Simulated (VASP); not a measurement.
## A VASP 6.6.1 single-point calculation on AgI

INCAR

```
LASPH = .TRUE.
TIME = 4
ALGO = Damped
ISIF = 2
NBANDS = 16
ENCUT = 520
ISMEAR = -1
LWAVE = .FALSE.
IBRION = -1
PREC = Accurate
EDIFF = 1E-7
SIGMA = 0.02
NSW = 0
LREAL = .FALSE.
GGA = PE
LCHARG = .FALSE.
NELM = 86
```

KPOINTS

```
KPOINTS created by Atomic Simulation Environment
0
Gamma
8 8 8
0 0 0
```

POSCAR

```
Ag I
 1.0000000000000000
    -0.0000000000000000    3.0625565718549876    3.0625565718549876
     3.0625565718549876   -0.0000000000000000    3.0625565718549876
     3.0625565718549876    3.0625565718549876   -0.0000000000000000
 Ag  I
   1   1
Cartesian
 -0.0000000000000000  0.0000000000000000 -0.0000000000000000
  3.0625565718549876  3.0625565718549876  3.0625565718549876
```

The recommended PBE PAW datasets give the neutral cell 18 valence electrons.

Command

```
mpirun -np 1 vasp_std
```

OSZICAR

```
N       E                     dE             d eps       ncg     rms           ort
DAV:   1     0.138463891137E+03    0.13846E+03   -0.83494E+03   464   0.105E+03
DAV:   2     0.181575789311E+02   -0.12031E+03   -0.10976E+03   464   0.249E+02
DAV:   3    -0.147993267125E+01   -0.19638E+02   -0.18947E+02   464   0.988E+01
DAV:   4    -0.411260570738E+01   -0.26327E+01   -0.25426E+01   464   0.405E+01
DAV:   5    -0.458819719202E+01   -0.47559E+00   -0.46787E+00   464   0.152E+01
SDA:   6    -0.440328777988E+01    0.18491E+00   -0.26420E+01   464   0.661E+00   0.000E+00
DMP:   7     0.305794785605E+01    0.74612E+01   -0.13404E+03   464   0.328E+02  -0.389E+01
DMP:   8     0.563737911861E+03    0.56068E+03   -0.30286E+04   464   0.745E+03  -0.724E+02
DMP:   9     0.417733607639E+03   -0.14600E+03   -0.18146E+04   464   0.444E+03  -0.560E+02
DMP:  10     0.834152375592E+03    0.41642E+03   -0.59067E+04   464   0.145E+04  -0.138E+03
...
DMP:  78     0.355201151163E+03   -0.32509E+02   -0.99104E+03   464   0.248E+03  -0.148E+01
DMP:  79     0.387400583114E+03    0.32199E+02   -0.17078E+04   464   0.405E+03  -0.129E+03
DMP:  80     0.344921071332E+03   -0.42480E+02   -0.14060E+04   464   0.333E+03  -0.106E+03
DMP:  81     0.362518298800E+03    0.17597E+02    0.14978E+04   464  -0.298E+03   0.448E+03
DMP:  82     0.337669681774E+03   -0.24849E+02   -0.12427E+05   464   0.273E+04  -0.221E+04
DMP:  83     0.344683198227E+03    0.70135E+01    0.17279E+05   464  -0.372E+04   0.350E+04
DMP:  84     0.345689877838E+03    0.10067E+01   -0.29639E+04   464   0.677E+03  -0.371E+03
DMP:  85     0.363887312571E+03    0.18197E+02    0.57287E+05   464  -0.124E+05   0.112E+05
DMP:  86     0.347482916092E+03   -0.16404E+02   -0.45527E+05   464   0.992E+04  -0.855E+04
   1 F= 0.34748292E+03 E0= 0.34748357E+03  d E =-.129965E-02
```

Standard output (part)

```
POSCAR found type information on POSCAR AgI
 POSCAR found :  2 types and       2 ions
 LDA part: xc-table for (Slater+PW92), standard interpolation
 POSCAR, INCAR and KPOINTS ok, starting setup
 WAVECAR not read
 entering main loop
 final diagonalization occupied
|     The electronic self-consistency was not achieved in the given           |
|     number of steps (NELM). The forces and other quantities evaluated       |
|     might not be reliable so examine the results carefully. If you find     |
|     spurious results, we suggest increasing NELM, if you were close to      |
|     convergence or switching to a different ALGO or adjusting the           |
|     density mixing parameters otherwise.                                    |
```

It didn't converge.

Problem. Find the fault in these files.

Solution. Damping step far too long. It didn't converge.

The VASP run behind this (2 atoms in its input) lasted 68 s of wall time on one MPI rank of Intel Xeon Platinum 8488C. The host was shared with other jobs, which can slow a run.
